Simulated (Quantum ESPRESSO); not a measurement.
The system is Mn3Si.

```
Mn Si
1.0
     0.00000    2.86100    2.86100
     2.86100    0.00000    2.86100
     2.86100    2.86100    0.00000
Mn Si
3 1
Cartesian
  4.2915 4.2915 4.2915
  1.4305 1.4305 1.4305
  2.8610 2.8610 2.8610
  0.0000 0.0000 0.0000
```

Base run:

- Program: Quantum ESPRESSO 7.5
- Functional: PBEsol
- Potentials or basis: GBRV 1.5 PBEsol
- Cutoff: 612 eV
- Density cutoff: 4898 eV
- k mesh: 7 × 7 × 7
- Occupations: fermi-dirac, width 0.05 eV
- Spin: collinear spin, ferromagnetic start
- Starting moments: [4.0, 4.0, 4.0, 0.0] μB
- Hubbard terms: Mn d U = 4 eV

Its results: band gap on the k mesh none (metal or under the smearing width); pressure 36.9 GPa; net moment 10.82 μB per cell; site moments Mn +3.42, +3.78; Si -0.18 μB.

Task: The run is repeated on the same cell with these changes: hubbard terms from Mn d U = 4 eV to Mn d U = 5 eV. What comes out?

Result: Band gap on the k mesh none (metal or under the smearing width); pressure 41.7 GPa; net moment 11.02 μB per cell; site moments Mn +3.49, +3.90; Si -0.21 μB.

Caveats: the pressure on the cell as given is tens of GPa; the U is typed as a test and isn't derived for this compound.

Time and hardware: two timed runs behind this (inputs of 4 atoms) needed 1.9 min of wall time each, on 2 MPI ranks of Arm Neoverse V2. The hosts were shared, so the times are rough.
